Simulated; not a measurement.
# How much do the gradients of Ba₃V₂O₈ depend on the method?

Cell: an entry of the Crystallography Open Database (COD) whose atoms were relaxed with PBE, the cell held.

Space group R-3m:H (No. 166); a = 5.7907, c = 21.3210 Å, γ = 120.00°.

```csv
site,Wyckoff,site symmetry,x,y,z
Ba1,3a,-3m,0.0000,0.0000,0.0000
Ba2,6c,3m,0.0000,0.0000,0.2053
V,6c,3m,0.0000,0.0000,0.4071
O6,6c,3m,0.0000,0.0000,0.3270
O8,18h,.m,0.1619,0.8381,0.5657
```

One atom of each set is listed; the run and its k-mesh use a cell of 13 atoms with edges of 7.85, 7.85, 7.85 Å.

First run. The numbers come from a DFT calculation (PBE, plane waves and PAW, scalar-relativistic, 420 eV cutoff, Γ-centred 4×4×4 k-points, Fermi–Dirac smearing 0.02 eV).

```json
{"site": "Ba1", "V_zz (10²¹ V/m²)": "-20.1", "η": "0.00"}
{"site": "Ba2", "V_zz (10²¹ V/m²)": "-10.38", "η": "0.00"}
{"site": "V", "V_zz (10²¹ V/m²)": "-0.86", "η": "0.00"}
{"site": "O6", "V_zz (10²¹ V/m²)": "0.60", "η": "0.00"}
{"site": "O8", "V_zz (10²¹ V/m²)": "-1.76", "η": "0.16"}
```

Second run. The same atoms and settings, except that the gradients are read without the response of the frozen cores to their surroundings (frozen_core: stored), which the first run includes.

(1) Given the first result, estimate the second.

Results:

(1) 

```csv
site,V_zz,η,change of V_zz
Ba1,-19.57,0.00,+0.51
Ba2,-10.23,0.00,+0.15
V,-0.85,0.00,+0.01
O6,0.67,0.00,+0.07
O8,-1.82,0.19,-0.06
```

The largest change of V_zz is on Ba1, from -20.1 to -19.57. In per cent, |V_zz| changes by -3 to -2 on Ba, -1 on V, +3 to +12 on O (all sites that start above 0.5).

Without spin–orbit coupling (the program notes it for Ba) the gradients can shift by some per cent, and by up to a factor of two, as the program warns.

Of two timed runs behind this (inputs of 13 atoms), the shorter took 13 s of wall time and the longer 88 s, on one thread of Intel Xeon Platinum 8488C (Sapphire Rapids). Launch command: `dft run input.yaml --threads 1 --pin off --max-ram 2560MiB --backend cpu --events-out ev --progress --plain --runs-dir out`. The hosts were shared, and the program was a development build.
